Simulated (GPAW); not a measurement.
BPO4:

```
CELL_PARAMETERS angstrom
-2.16600 2.16600 3.32000
2.16600 -2.16600 3.32000
2.16600 2.16600 -3.32000
ATOMIC_POSITIONS crystal
P 0.00000 0.00000 0.00000
O 0.00700 0.60900 0.87800
O 0.87100 0.99300 0.60200
O 0.73100 0.12900 0.12200
O 0.39100 0.26900 0.39800
B 0.75000 0.25000 0.50000
```

Base run:

```yaml
Program: GPAW 26.7.0
Functional: r2SCAN
Potentials_or_basis: GPAW PAW data sets (gpaw-data 1.2.1)
Cutoff: 800 eV
Basis: pw
k_mesh: 6 × 6 × 6
Occupations: fermi-dirac, width 0.05 eV
Spin: no spin polarisation
```

Its results: band gap on the k mesh 8.26 eV, indirect (least direct gap 8.48 eV); pressure 3.7 GPa; largest force 1.320 eV/Å.

After a change of settings the same cell gave: band gap on the k mesh 7.54 eV, indirect (least direct gap 7.76 eV); pressure 10.2 GPa; largest force 1.141 eV/Å. Which change was it?
A. functional from r2SCAN to PBE
B. functional from r2SCAN to PBEsol; potentials or basis from GPAW PAW data sets (gpaw-data 1.2.1) to PAW data sets generated in the run's folder for this functional
C. functional from r2SCAN to LDA; potentials or basis from GPAW PAW data sets (gpaw-data 1.2.1) to the program's PAW data sets (release 1.2.1) made for this functional

A.

r2SCAN gives the wider gap, since meta-GGAs in the generalised Kohn-Sham scheme recover part of the derivative discontinuity.

Caveats: the PAW data sets were made with another functional, which shifts forces and pressure a little (some runs); forces of over 1 eV/Å show positions far from the minimum, so gaps and moduli don't describe the material at rest (some runs).

Wall times with 6 atoms in the input: LDA band structure, 2.5 min; PBEsol band structure, 2.6 min; PBE band structure, 2.7 min; r2SCAN band structure, 6.8 min. They ran on one thread of Intel Xeon Platinum 8488C (Sapphire Rapids). Each time covers all that its run computed. The hosts were shared, so the times are rough.
